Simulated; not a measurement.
Superlattices of relaxed bulk Mo (Im-3m, 15.78 Å³/atom, gap on the mesh 0.00 eV) and V in the same structure; m/n counts planes of the exchanged element, first for Mo. Cell and atoms are relaxed, and the formation energy counts from both relaxed end members.

Theory: DFT PBE, scalar-relativistic, plane waves, PAW.

Cutoff 420 eV; k points 14×14×4 on the computed 6-atom cell (Γ-centred); Gaussian smearing, width 0.10 eV; no spin polarisation.

Start (5/1 along [110]):

```yaml
crystal:
  lattice:
    - [-0.90448, -2.55825, 0.00000]
    - [2.71343, 0.00000, 0.00000]
    - [0.00000, 0.00000, 13.29306]
  atoms:
    - { symbol: Mo, position: [0.00000, 0.00000, 0.00000] }
    - { symbol: Mo, position: [0.50000, 0.50000, 0.16667] }
    - { symbol: Mo, position: [0.00000, 0.00000, 0.33333] }
    - { symbol: Mo, position: [0.50000, 0.50000, 0.50000] }
    - { symbol: Mo, position: [0.00000, 0.00000, 0.66667] }
    - { symbol: V, position: [0.50000, 0.50000, 0.83333] }
```

Relax it.

The free energy falls by 12 meV/atom.

| Property | Result |
| --- | --- |
| formation energy (meV/atom) | -46.1 |
| volume (Å³/atom) | 15.40 |
| gap on the mesh (eV) | 0 |

Relaxed structure:
```
Mo V
1.0
    -0.91442   -2.56872    0.00000
     2.72662    0.00589    0.00000
     0.00000    0.00000   13.20385
Mo V
5 1
Direct
  0.00000 0.00000 0.99368
  0.50000 0.50000 0.16313
  0.00000 0.00000 0.33333
  0.50000 0.50000 0.50354
  0.00000 0.00000 0.67299
  0.50000 0.50000 0.83333
```

Spin polarisation was left out, and a magnetic state may lie lower.

Small energy differences in metals hang on the k mesh (about 10 mJ/m² or 1 to 2 meV/atom on the mesh of the relaxation).

The run took 81 s on 2 threads of Intel(R) Xeon(R) 6975P-C (Granite Rapids), with other jobs on the host, peak memory 0.86 GiB.